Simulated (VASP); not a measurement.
Crystal: Ba2TiO4.

```
Ba Ti O
1.0
     3.98205    0.00000    0.00000
     0.00000    3.98205    0.00000
     0.00000    0.00000    8.78815
Ba Ti O
2 1 4
Direct
  0.00000 0.00000 0.27443
  0.00000 0.00000 0.72557
  0.50000 0.50000 0.50000
  0.50000 0.00000 0.50000
  0.50000 0.50000 0.27338
  0.50000 0.50000 0.72662
  0.00000 0.50000 0.50000
```

The cell comes from a database or a generator and needn't be the stable form of this composition.

```yaml
Program: VASP 6.6.1
Task: single point
Functional: PBE
Potentials_or_basis: VASP PAW PBE potentials, release 64 (Ba_sv, Ti_sv, O)
Cutoff: 520 eV
k_mesh: 7 × 7 × 3
Occupations: fermi-dirac, width 0.05 eV
Spin: no spin polarisation
```

On this cell: pressure -0.1 GPa; largest force 0.068 eV/Å; band gap on the k mesh 1.92 eV, indirect (least direct gap 1.97 eV).

The same run follows on a disturbed copy (atoms moved at random, drawn with an rms of 0.05 Å):

```
Ba Ti O
1.0
     3.98205    0.00000    0.00000
     0.00000    3.98205    0.00000
     0.00000    0.00000    8.78815
Ba Ti O
2 1 4
Direct
  0.99093 0.00454 0.27777
  0.01298 0.99261 0.72958
  0.50209 0.49993 0.50380
  0.50689 0.00856 0.49725
  0.50590 0.50761 0.27563
  0.49405 0.50236 0.72502
  0.99408 0.49813 0.50171
```

What does the disturbed cell give?

The energy moves by +6.7 meV/atom; pressure 0.4 GPa; largest force 0.784 eV/Å; band gap on the k mesh 1.90 eV, indirect (least direct gap 1.96 eV).

Forces in eV/Å, atoms in the order of the input:
```
Ba   0.124 -0.018 -0.041
Ba  -0.152  0.108 -0.306
Ti   0.045 -0.059 -0.780
O   -0.247 -0.283  0.452
O   -0.178  0.005  0.010
O    0.038  0.069  0.435
O    0.369  0.179  0.230
```

Stress tensor (GPa, compression positive):
```
 0.22 -0.03 -0.15
-0.03  0.17  0.47
-0.15  0.47  0.92
```

Caveats: spin-orbit coupling is left out, which moves the levels of the heavy elements; an odd mesh through Γ misses points on the zone boundary, where band edges often lie.

Time and hardware: of two timed runs behind this (PBE single point; inputs of 7 atoms), the shorter took 2.6 min of wall time and the longer 8.2 min, on one MPI rank of Intel Xeon Platinum 8259CL (Skylake/Cascade Lake). Launch command: `mpirun -np 1 vasp_std > vasp.out`. The hosts were shared with other jobs.
